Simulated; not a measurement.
Theory: DFT PBE, scalar-relativistic, plane waves, PAW. All cells share a 420 eV cutoff and Γ-centred k meshes spaced at most about 0.3 Å⁻¹ (2π included). No spin polarisation.

All energies are static (0 K, no zero-point motion).

Task: Which of these relaxed structures of PdS2 is the lowest in energy?
A.

Space group P-3m1 (No. 164). a = 3.555 Å, b = 3.555 Å, c = 6.406 Å, α = 90.00°, β = 90.00°, γ = 120.00°
```
atom  site  symmetry       x       y       z
  Pd    1a      -3m. 0.0000  0.0000  0.0000
   S    2d       3m. 0.3333  0.6667  0.1935
```

B.

Space group Pbca (No. 61). a = 5.492 Å, b = 5.586 Å, c = 8.806 Å, α = 90.00°, β = 90.00°, γ = 90.00°
```json
{"atom": "Pd", "site": "4a", "symmetry": "-1", "x": "0.5000", "y": "0.0000", "z": "0.5000"}
{"atom": "S", "site": "8c", "symmetry": "1", "x": "0.6053", "y": "0.1115", "z": "0.0714"}
```

Result: B. The other, A, lies 107 meV/atom higher. Forms: B Pbca; A cadmium iodide type, P-3m1. Counting S atoms around Pd (those within 1.25 times the shortest such distance or 1.15 times the sum of covalent radii): B has Pd 4; A has Pd 6. B holds S–S pairs (shortest 2.11 Å); in A the shortest S–S distance is 3.22 Å. Origin: A, invented; B, reached from a Materials Project cell.

No dispersion correction is applied, so the spacing and binding between layers, chains or molecules are poorly described (Pbca, P-3m1), and this can change margins and order among such cells. Cells relaxed within their symmetry can be saddle points. Some structure types and database cells were kept out of the candidates from the start, so a known form may be missing.
